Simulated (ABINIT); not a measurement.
# HgS (F-43m) in ABINIT: further runs, part 2 of 2

ABINIT 10.8.3 (patched build).

### Step 4. Single point, PBEsol (cell relaxed)

Input file run.abi:

```
# Pseudopotentials
pp_dirpath "./"
pseudos "Hg.upf, S.upf"

# Structure
acell 7.8505199434 7.8505199434 7.8505199434
rprim
     0.0000000000     0.7071067812     0.7071067812
     0.7071067812     0.0000000000     0.7071067812
     0.7071067812     0.7071067812     0.0000000000
ntypat 2
znucl 80 16
natom 2
typat 1 2
xcart
     0.0000000000     0.0000000000     0.0000000000
     8.3267338317     8.3267338317     8.3267338317
chkprim 0
chksymtnons 0
tolsym 1.0e-6

# Plane-wave basis
ecut 33.0

# k points
kptopt 1
ngkpt 6 6 6
nshiftk 1
shiftk 0.0 0.0 0.0

# Exchange and correlation
ixc -116133

# Bands and occupations
nband 17
occopt 3
tsmear 0.05 eV

# SCF cycle
nstep 100
tolvrs 1.0e-10

# Output
iomode 3
prtwf 0
prtden 0
prteig 0
prtebands 0
enunit 2
prtvol 2
```

Potentials or basis: PseudoDojo NC SR PBEsol v0.4.1 standard.

Command:

```console
abinit run.abi > log 2>&1
```

run.abo:

```text
.Version 10.8.3 of ABINIT
 Symmetries : space group F-4 3 m (#216); Bravais cF (face-center cubic)
================================================================================
 Values of the parameters that define the memory need of the present run
     intxc =       0    ionmov =       0      iscf =       7    lmnmax =       7
     lnmax =       7     mgfft =      45  mpssoang =       4    mqgrid =    3001
     natom =       2  nloc_mem =       1    nspden =       1   nspinor =       1
    nsppol =       1      nsym =      24    n1xccc =    2501    ntypat =       2
    occopt =       3   xclevel =       2
       mpw =        3104          nfft =       91125          nkpt =          16
================================================================================
================================================================================

--------------------------------------------------------------------------------
------------- Echo of variables that govern the present computation ------------
--------------------------------------------------------------------------------
 -outvars: echo values of preprocessed input variables --------
            acell      7.8505199434E+00  7.8505199434E+00  7.8505199434E+00 Bohr
              amu      2.00590000E+02  3.20660000E+01
          chkprim           0
      chksymtnons           0
             ecut      3.30000000E+01 Hartree
           enunit           2
              ixc     -116133
         kptrlatt        6    0    0      0    6    0      0    0    6
          kptrlen      4.71031197E+01
            natom           2
            nband          17
            ngfft          45      45      45
             nkpt          16
            nstep         100
             nsym          24
           ntypat           2
           occopt           3
           prtden           0
        prtebands           0
           prteig           0
           prtvol           2
            prtwf           0
            rprim      0.0000000000E+00  7.0710678120E-01  7.0710678120E-01
                       7.0710678120E-01  0.0000000000E+00  7.0710678120E-01
                       7.0710678120E-01  7.0710678120E-01  0.0000000000E+00
          spgroup         216
           tolsym      1.00000000E-06
[... 345 lines left out ...]
-109.54288  -57.83103  -57.83036  -57.83036   -7.74803   -1.92922   -1.92922   -1.16639
  -1.16639   -0.84056   -0.59184    3.94341    3.94341    6.40717   11.56543   11.56543
  11.67563
 kpt#   5, nband= 17, wtk=  0.02778, kpt=  0.1667  0.1667  0.0000 (reduced coord)
[... 32 lines left out ...]
-109.54288  -57.83103  -57.83055  -57.83055   -7.56617   -2.00773   -1.51180   -1.51180
  -1.07899   -0.81697    0.05364    2.59745    2.59745    8.05032    8.21651   13.23520
  15.00421
 kpt#  14, nband= 17, wtk=  0.11111, kpt=  0.5000  0.3333  0.1667 (reduced coord)
-109.54288  -57.83084  -57.83057  -57.83043   -7.70698   -1.89617   -1.80610   -1.57890
  -1.18268   -1.09446    0.69752    2.57492    3.42476    7.99953    9.72580   11.20880
  13.19684
 kpt#  15, nband= 17, wtk=  0.11111, kpt= -0.3333  0.3333  0.1667 (reduced coord)
-109.54288  -57.83088  -57.83067  -57.83047   -7.61357   -1.83461   -1.74236   -1.32066
  -1.25868   -0.72099   -0.11927    2.23660    3.09915    8.26697   10.22467   11.28413
  13.28637
 kpt#  16, nband= 17, wtk=  0.05556, kpt= -0.3333  0.5000  0.1667 (reduced coord)
-109.54288  -57.83091  -57.83065  -57.83055   -7.56736   -1.85579   -1.62379   -1.45367
  -1.18545   -0.55963   -0.16293    2.22793    2.59531    8.49134    9.36174   12.49630
  12.78319
 Total charge density [el/Bohr^3]
)     Maximum=    1.7952E+00  at reduced coord.    0.9556    0.9556    0.9778
)Next maximum=    1.7952E+00  at reduced coord.    0.1111    0.9556    0.9778
)     Minimum=    1.4993E-03  at reduced coord.    0.5111    0.4889    0.4889
)Next minimum=    1.4993E-03  at reduced coord.    0.4889    0.5111    0.4889
   Integrated=    2.6000E+01

--- !EnergyTerms
iteration_state     : {dtset: 1, }
comment             : Components of total free energy in Hartree
kinetic             :  5.15048313457683E+01
hartree             :  5.31470013154362E+01
xc                  : -3.05767899907836E+01
Ewald energy        : -9.86940621631467E+01
psp_core            :  2.98234058313447E+00
local_psp           : -1.63435719164632E+02
non_local_psp       :  7.49005036271194E+00
internal            : -1.77582347711512E+02
'-kT*entropy'       : -3.74946320520712E-05
total_energy        : -1.77582385206144E+02
total_energy_eV     : -4.83226287432696E+03
band_energy         : -2.13958949801755E+01
...

 Cartesian components of stress tensor (hartree/bohr^3)
  sigma(1 1)=  5.21337370E-07  sigma(3 2)=  0.00000000E+00
  sigma(2 2)=  5.21337370E-07  sigma(3 1)=  0.00000000E+00
  sigma(3 3)=  5.21337370E-07  sigma(2 1)=  0.00000000E+00

-Cartesian components of stress tensor (GPa)         [Pressure= -1.5338E-02 GPa]
- sigma(1 1)=  1.53382750E-02  sigma(3 2)=  0.00000000E+00
- sigma(2 2)=  1.53382750E-02  sigma(3 1)=  0.00000000E+00
- sigma(3 3)=  1.53382750E-02  sigma(2 1)=  0.00000000E+00

== END DATASET(S) ==============================================================
================================================================================

 -outvars: echo values of variables after computation  --------
            acell      7.8505199434E+00  7.8505199434E+00  7.8505199434E+00 Bohr
           etotal     -1.7758238521E+02
            fcart      9.4738335721E-32  9.4738335721E-32 -2.8421500716E-31
                      -9.4738335721E-32 -9.4738335721E-32  2.8421500716E-31
            rprim      0.0000000000E+00  7.0710678120E-01  7.0710678120E-01
                       7.0710678120E-01  0.0000000000E+00  7.0710678120E-01
                       7.0710678120E-01  7.0710678120E-01  0.0000000000E+00
           strten      5.2133736968E-07  5.2133736969E-07  5.2133736969E-07
                       0.0000000000E+00  0.0000000000E+00  0.0000000000E+00
           xangst      0.0000000000E+00  0.0000000000E+00  0.0000000000E+00
                       4.4063177821E+00  4.4063177821E+00  4.4063177821E+00
             xred      0.0000000000E+00  0.0000000000E+00  0.0000000000E+00
                       7.5000000000E-01  7.5000000000E-01  7.5000000000E-01
 Calculation completed.
```

Results:

```yaml
Free_energy: -4832.2629 eV
Pressure: 0.0 GPa
Band_gap_on_the_k_mesh: none (metal or under the smearing width)
Valence_electrons_inside_the_program's_atomic_spheres: Hg 16.48; S 3.84
```

### Step 5. Single point, PBE

Input file run.abi:

```
# Pseudopotentials
pp_dirpath "./"
pseudos "Hg.upf, S.upf"

# Structure
acell 7.8192648251 7.8192648251 7.8192648251
rprim
     0.0000000000     0.7071067812     0.7071067812
     0.7071067812     0.0000000000     0.7071067812
     0.7071067812     0.7071067812     0.0000000000
ntypat 2
znucl 80 16
natom 2
typat 1 2
xred
     0.0000000000     0.0000000000     0.0000000000
     0.7500000000     0.7500000000     0.7500000000

# Plane-wave basis
ecut 789.130201 eV

# k points
kptopt 1
ngkpt 6 6 6
nshiftk 1
shiftk 0.0 0.0 0.0

# Exchange and correlation
ixc 11

# Bands and occupations
nband 17
occopt 3
tsmear 0.00183747

# SCF cycle
nstep 100
tolvrs 1.0e-10

# Output
iomode 3
prtwf 0
prteig 0
prtebands 0
enunit 2
prtden 1
prtvha 1
prtvclmb 1
prtpot 1
prtelf 1
```

Potentials or basis: PseudoDojo NC SR PBE v0.4.1 standard.

Command:

```console
abinit run.abi > log 2>&1
```

The run converged. Its results:

| Quantity | Value |
| --- | --- |
| Free energy | -4834.5228 eV |
| Band gap on the k mesh | none (metal or under the smearing width) |
| Valence electrons inside the program's atomic spheres | Hg 16.52; S 3.87 |

Levels at points of the mesh, in eV from the Fermi level:
| k point | band 10 | band 11 | band 12 | band 13 | band 14 | band 15 | band 16 | band 17 |
| --- | --- | --- | --- | --- | --- | --- | --- | --- |
| (0.00, 0.00, 0.00) | -6.22 | -0.49 | -0.04 | -0.04 | -0.04 | 5.96 | 5.96 | 5.96 |
| (0.50, 0.00, 0.00) | -5.81 | -5.56 | -1.02 | -1.02 | 1.56 | 6.71 | 6.71 | 6.89 |
| (0.50, 0.50, 0.00) | -5.79 | -4.90 | -2.37 | -2.37 | 3.19 | 3.40 | 8.47 | 10.21 |

Caveat: the cutoff is too short for stress, so the log's stress isn't used. Spin-orbit coupling is left out, which matters for the levels of Hg.

### Step 6. Overview

| task | level | potentials or basis | cell | cutoff (eV) | cell freedom (optcell) | optimiser (ionmov) | cutoff smearing ecutsm (Ha) | force stop (Ha/bohr) | gap on the mesh (eV) | pressure (GPa) |
| --- | --- | --- | --- | --- | --- | --- | --- | --- | --- | --- |
| single point | PBEsol | PseudoDojo NC SR PBEsol v0.4.1 standard | as given | 789 | - | - | - | - | none | 0.4 |
| relaxation of cell and atoms | PBEsol | PseudoDojo NC SR PBEsol v0.4.1 standard | relaxed | 898 | 2 | 2 | 0.5 | 2e-05 | none | 0.0 |
| single point | PBEsol | PseudoDojo NC SR PBEsol v0.4.1 standard | cell relaxed | 898 | - | - | - | - | none | 0.0 |
| single point | PBE | PseudoDojo NC SR PBE v0.4.1 standard | as given | 789 | - | - | - | - | none | - |

Alike in all rows: no spin polarisation; k mesh 6 × 6 × 6; smearing fermi-dirac 0.05 eV.

Absolute energies hang on the potentials; compare differences alone.
